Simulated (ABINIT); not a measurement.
# PbI2 (P-3m1) in ABINIT: single point with PBE

Aim: the single point of PbI2 with PBE.

All numbers are computed with ABINIT 10.8.3 (patched build); they aren't measurements. Logs are shortened: lines on timing, memory, paths and dates and some standing lists are left out, and cuts for length are marked. The log counts tension as positive stress, the text compression.

### 1 The structure

The structure is trigonal, space group P-3m1 (No. 164). The conventional cell has a = 4.555 Å, b = 4.555 Å, c = 6.977 Å, α = 90.00°, β = 90.00°, γ = 120.00°. Pb (site symmetry -3m) has 6 I at 3.21 Å as nearest neighbours. I (site symmetry 3m) has 3 Pb at 3.21 Å as nearest neighbours.

### 2 Single point, PBE

run.abi

```
pp_dirpath "./"
pseudos "Pb.upf, I.upf"

acell 4.555 4.555 6.977 Angstrom
rprim
     1.0000000000     0.0000000000     0.0000000000
    -0.5000000000     0.8660254038     0.0000000000
     0.0000000000     0.0000000000     1.0000000000
ntypat 2
znucl 82 53
natom 3
typat 1 2 2
xcart
     0.0000000000     0.0000000000     0.0000000000
     2.2775000002     1.3149152379     5.1280950000
    -0.0000000002     2.6298304763     1.8489050000 Angstrom

ecut 26.0

kptopt 1
ngkpt 5 5 3
nshiftk 1
shiftk 0.0 0.0 0.0

ixc 11

nband 18
occopt 3
tsmear 0.00183747

nstep 100
tolvrs 1.0e-10

iomode 3
prtwf 0
prteig 0
prtebands 0
enunit 2
prtden 1
prtvha 1
prtvclmb 1
prtpot 1
prtelf 1
```

Potentials or basis: PseudoDojo NC SR PBE v0.4.1 standard.

On the command line:

```sh
$ abinit run.abi > log 2>&1
```

run.abo:

```text
.Version 10.8.3 of ABINIT
 Symmetries : space group P-3 m 1 (#164); Bravais hP (primitive hexag.)
================================================================================
 Values of the parameters that define the memory need of the present run
     intxc =       0    ionmov =       0      iscf =       7    lmnmax =       6
     lnmax =       6     mgfft =      64  mpssoang =       3    mqgrid =    3027
     natom =       3  nloc_mem =       1    nspden =       1   nspinor =       1
    nsppol =       1      nsym =      12    n1xccc =    2501    ntypat =       2
    occopt =       3   xclevel =       2
       mpw =        5373          nfft =      102400          nkpt =          12
================================================================================
================================================================================

--------------------------------------------------------------------------------
------------- Echo of variables that govern the present computation ------------
--------------------------------------------------------------------------------
 -outvars: echo values of preprocessed input variables --------
            acell      8.6077025035E+00  8.6077025035E+00  1.3184619180E+01 Bohr
              amu      2.07200000E+02  1.26904470E+02
             ecut      2.60000000E+01 Hartree
           enunit           2
              ixc          11
         kptrlatt        5    0    0      0    5    0      0    0    3
          kptrlen      3.95538575E+01
            natom           3
            nband          18
            ngfft          40      40      64
             nkpt          12
            nstep         100
             nsym          12
           ntypat           2
           occopt           3
        prtebands           0
           prteig           0
           prtelf           1
           prtpot           1
         prtvclmb           1
           prtvha           1
            prtwf           0
            rprim      1.0000000000E+00  0.0000000000E+00  0.0000000000E+00
                      -5.0000000000E-01  8.6602540380E-01  0.0000000000E+00
                       0.0000000000E+00  0.0000000000E+00  1.0000000000E+00
          spgroup         164
           tolvrs      1.00000000E-10
           tsmear      1.83747000E-03 Hartree
            typat      1  2  2
           xangst      0.0000000000E+00  0.0000000000E+00  0.0000000000E+00
                       2.2775000000E+00  1.3149152381E+00  5.1280950000E+00
                       7.2383494915E-17  2.6298304762E+00  1.8489050000E+00
            xcart      0.0000000000E+00  0.0000000000E+00  0.0000000000E+00
                       4.3038512518E+00  2.4848296788E+00  9.6906950976E+00
                       1.3678498142E-16  4.9696593576E+00  3.4939240828E+00
             xred      0.0000000000E+00  0.0000000000E+00  0.0000000000E+00
                       6.6666666667E-01  3.3333333333E-01  7.3500000000E-01
                       3.3333333333E-01  6.6666666667E-01  2.6500000000E-01
            znucl       82.00000   53.00000

================================================================================

 chkinp: Checking input parameters for consistency.

================================================================================
== DATASET  1 ==================================================================

--- !DatasetInfo
iteration_state: {dtset: 1, }
dimensions: {natom: 3, nkpt: 12, mband: 18, nsppol: 1, nspinor: 1, nspden: 1, mpw: 5373, }
cutoff_energies: {ecut:  26.0, pawecutdg:  -1.0, }
electrons: {nelect:   2.80000000E+01, charge:   0.00000000E+00, occopt:   3.00000000E+00, tsmear:   1.83747000E-03, }
meta: {optdriver: 0, ionmov: 0, optcell: 0, iscf: 7, paral_kgb: 0, }
...

 Exchange-correlation functional for the present dataset will be:
  GGA: Perdew-Burke-Ernzerhof functional - ixc=11
  J.P.Perdew, K.Burke, M.Ernzerhof, PRL 77, 3865 (1996)

 Real(R)+Recip(G) space primitive vectors, cartesian coordinates (Bohr,Bohr^-1):
 R(1)=  8.6077025  0.0000000  0.0000000  G(1)=  0.1161750  0.0670737  0.0000000
 R(2)= -4.3038513  7.4544890  0.0000000  G(2)=  0.0000000  0.1341474  0.0000000
 R(3)=  0.0000000  0.0000000 13.1846192  G(3)=  0.0000000  0.0000000  0.0758460
 Unit cell volume ucvol=  8.4600459E+02 bohr^3
 Angles (23,13,12)=  9.00000000E+01  9.00000000E+01  1.20000000E+02 degrees

[... 49 lines left out ...]

--------------------------------------------------------------------------------
 End of ELF section

 Cartesian components of stress tensor (hartree/bohr^3)
  sigma(1 1)= -5.34557004E-05  sigma(3 2)=  0.00000000E+00
  sigma(2 2)= -5.34557005E-05  sigma(3 1)=  0.00000000E+00
  sigma(3 3)= -5.58803999E-05  sigma(2 1)=  0.00000000E+00

--- !ResultsGS
iteration_state: {dtset: 1, }
comment   : Summary of ground state results
lattice_vectors:
- [  8.6077025,   0.0000000,   0.0000000, ]
- [ -4.3038513,   7.4544890,   0.0000000, ]
- [  0.0000000,   0.0000000,  13.1846192, ]
lattice_lengths: [   8.60770,    8.60770,   13.18462, ]
lattice_angles: [ 90.000,  90.000, 120.000, ] # degrees, (23, 13, 12)
lattice_volume:   8.4600459E+02
convergence: {deltae: -5.969E-13, res2:  1.346E-11, residm:  1.138E-07, diffor: null, }
etotal    :  -9.63275012E+01
entropy   :   0.00000000E+00
fermie    :   8.88446769E-02
cartesian_stress_tensor: # hartree/bohr^3
- [ -5.34557004E-05,   0.00000000E+00,   0.00000000E+00, ]
- [  0.00000000E+00,  -5.34557005E-05,   0.00000000E+00, ]
- [  0.00000000E+00,   0.00000000E+00,  -5.58803999E-05, ]
pressure_GPa:   1.5965E+00
xred      :
- [  0.0000E+00,   0.0000E+00,   0.0000E+00, Pb]
- [  6.6667E-01,   3.3333E-01,   7.3500E-01,  I]
- [  3.3333E-01,   6.6667E-01,   2.6500E-01,  I]
cartesian_forces: # hartree/bohr
- [ -8.34181625E-29,   4.81614986E-29,  -0.00000000E+00, ]
- [  1.66836325E-28,  -2.40807493E-28,  -3.54141546E-03, ]
- [ -8.34181625E-29,   1.92645994E-28,   3.54141546E-03, ]
force_length_stats: {min:   9.63229971E-29, max:   3.54141546E-03, mean:   2.36094364E-03, }
...

 Integrated electronic density in atomic spheres:
 ------------------------------------------------
 Atom  Sphere_radius  Integrated_density
    1        2.00000         10.06628822
    2        2.00000          2.86231196
    3        2.00000          2.86231196
================================================================================

 ----iterations are completed or convergence reached----

 Mean square residual over all n,k,spin=   52.803E-11; max=  11.378E-08
 reduced coordinates (array xred) for    3 atoms
       0.000000000000      0.000000000000      0.000000000000
       0.666666666667      0.333333333333      0.735000000000
       0.333333333333      0.666666666667      0.265000000000
 rms dE/dt=  2.2011E-02; max dE/dt=  4.6692E-02; dE/dt below (all hartree)
    1       0.000000000000      0.000000000000      0.000000000000
    2      -0.000000000000      0.000000000000      0.046692214245
    3       0.000000000000     -0.000000000000     -0.046692214245

 cartesian coordinates (angstrom) at end:
    1      0.00000000000000     0.00000000000000     0.00000000000000
    2      2.27750000000000     1.31491523810300     5.12809500000000
    3      0.00000000000000     2.62983047620600     1.84890500000000

 cartesian forces (hartree/bohr) at end:
    1     -0.00000000000000     0.00000000000000    -0.00000000000000
    2      0.00000000000000    -0.00000000000000    -0.00354141546346
    3     -0.00000000000000     0.00000000000000     0.00354141546346
 frms,max,avg= 1.6694393E-03 3.5414155E-03   0.000E+00  0.000E+00  0.000E+00 h/b

 cartesian forces (eV/Angstrom) at end:
    1     -0.00000000000000     0.00000000000000    -0.00000000000000
    2      0.00000000000000    -0.00000000000000    -0.18210690504707
    3     -0.00000000000000     0.00000000000000     0.18210690504707
 frms,max,avg= 8.5846018E-02 1.8210691E-01   0.000E+00  0.000E+00  0.000E+00 e/A
 length scales=  8.607702503510  8.607702503510 13.184619180459 bohr
              =  4.555000000000  4.555000000000  6.977000000000 angstroms
 Fermi (or HOMO) energy (hartree) =   0.08884   Average Vxc (hartree)=  -0.30260
 Eigenvalues (hartree) for nkpt=  12  k points:
 kpt#   1, nband= 18, wtk=  0.01333, kpt=  0.0000  0.0000  0.0000 (reduced coord)
  -0.54379   -0.54379   -0.54330   -0.54300   -0.54300   -0.40149   -0.37393   -0.20574
   0.00514    0.01020    0.01020    0.01347    0.01347    0.02181    0.13829    0.17141
   0.17141    0.28356
      occupation numbers for kpt#   1
   2.00000    2.00000    2.00000    2.00000    2.00000    2.00000    2.00000    2.00000
   2.00000    2.00000    2.00000    2.00000    2.00000    2.00000    0.00000    0.00000
   0.00000    0.00000
 prteigrs : prtvol=0 or 1, do not print more k-points.

 Fermi (or HOMO) energy (eV) =   2.41759   Average Vxc (eV)=  -8.23428
 Eigenvalues (   eV  ) for nkpt=  12  k points:
 kpt#   1, nband= 18, wtk=  0.01333, kpt=  0.0000  0.0000  0.0000 (reduced coord)
 -14.79724  -14.79724  -14.78400  -14.77588  -14.77588  -10.92502  -10.17513   -5.59845
   0.13993    0.27763    0.27763    0.36651    0.36651    0.59356    3.76295    4.66435
   4.66435    7.71616
 prteigrs : prtvol=0 or 1, do not print more k-points.

--- !EnergyTerms
iteration_state     : {dtset: 1, }
comment             : Components of total free energy in Hartree
kinetic             :  4.08774438163283E+01
hartree             :  2.53587065181542E+01
xc                  : -2.79407234462464E+01
Ewald energy        : -5.60272800694410E+01
psp_core            :  2.74233468305308E+00
local_psp           : -7.07464680830165E+01
non_local_psp       : -1.05915145990791E+01
internal            : -9.63275011802474E+01
'-kT*entropy'       : -3.91365665710424E-13
total_energy        : -9.63275011802478E+01
total_energy_eV     : -2.62120484072591E+03
band_energy         : -7.48489926722576E+00
...

 Cartesian components of stress tensor (hartree/bohr^3)
  sigma(1 1)= -5.34557004E-05  sigma(3 2)=  0.00000000E+00
  sigma(2 2)= -5.34557005E-05  sigma(3 1)=  0.00000000E+00
  sigma(3 3)= -5.58803999E-05  sigma(2 1)=  0.00000000E+00

-Cartesian components of stress tensor (GPa)         [Pressure=  1.5965E+00 GPa]
- sigma(1 1)= -1.57272100E+00  sigma(3 2)=  0.00000000E+00
- sigma(2 2)= -1.57272101E+00  sigma(3 1)=  0.00000000E+00
- sigma(3 3)= -1.64405813E+00  sigma(2 1)=  0.00000000E+00

== END DATASET(S) ==============================================================
================================================================================

 -outvars: echo values of variables after computation  --------
            acell      8.6077025035E+00  8.6077025035E+00  1.3184619180E+01 Bohr
           etotal     -9.6327501180E+01
            fcart     -8.3418162498E-29  4.8161498573E-29 -0.0000000000E+00
                       1.6683632500E-28 -2.4080749286E-28 -3.5414154635E-03
                      -8.3418162498E-29  1.9264599429E-28  3.5414154635E-03
            rprim      1.0000000000E+00  0.0000000000E+00  0.0000000000E+00
                      -5.0000000000E-01  8.6602540380E-01  0.0000000000E+00
                       0.0000000000E+00  0.0000000000E+00  1.0000000000E+00
           strten     -5.3455700379E-05 -5.3455700494E-05 -5.5880399950E-05
                       0.0000000000E+00  0.0000000000E+00  0.0000000000E+00
           xangst      0.0000000000E+00  0.0000000000E+00  0.0000000000E+00
                       2.2775000000E+00  1.3149152381E+00  5.1280950000E+00
                       7.2383494915E-17  2.6298304762E+00  1.8489050000E+00
             xred      0.0000000000E+00  0.0000000000E+00  0.0000000000E+00
                       6.6666666667E-01  3.3333333333E-01  7.3500000000E-01
                       3.3333333333E-01  6.6666666667E-01  2.6500000000E-01
 Calculation completed.
```

It took 44 s on 1 thread of Arm Neoverse V1, shared host; peak memory 0.1 GiB.

What came out:

```
Free energy                                           : -2621.2048 eV
Pressure                                              : 1.6 GPa
Largest force                                         : 0.182 eV/Å
Band gap on the k mesh                                : 2.41 eV, direct
Valence electrons inside the program's atomic spheres : Pb 10.07; I 2.86
```

Forces on the atoms (eV/Å):
```
Pb   0.000  0.000  0.000
I    0.000  0.000 -0.182
I    0.000  0.000  0.182
```

Levels at points of the mesh, in eV from the valence-band top:
```tsv
k point	band 12	band 13	band 14	band 15	band 16	band 17
(0.00, 0.00, 0.00)	-0.81	-0.81	-0.58	2.59	3.49	3.49
```

Caveat: spin-orbit coupling is left out, which as a rule narrows the gap of such compounds by several tenths of an eV; an odd mesh through Γ misses points on the zone boundary, where band edges often lie; this functional lacks dispersion, which binds the layers, so the pressure and a relaxed spacing across them are unreliable.
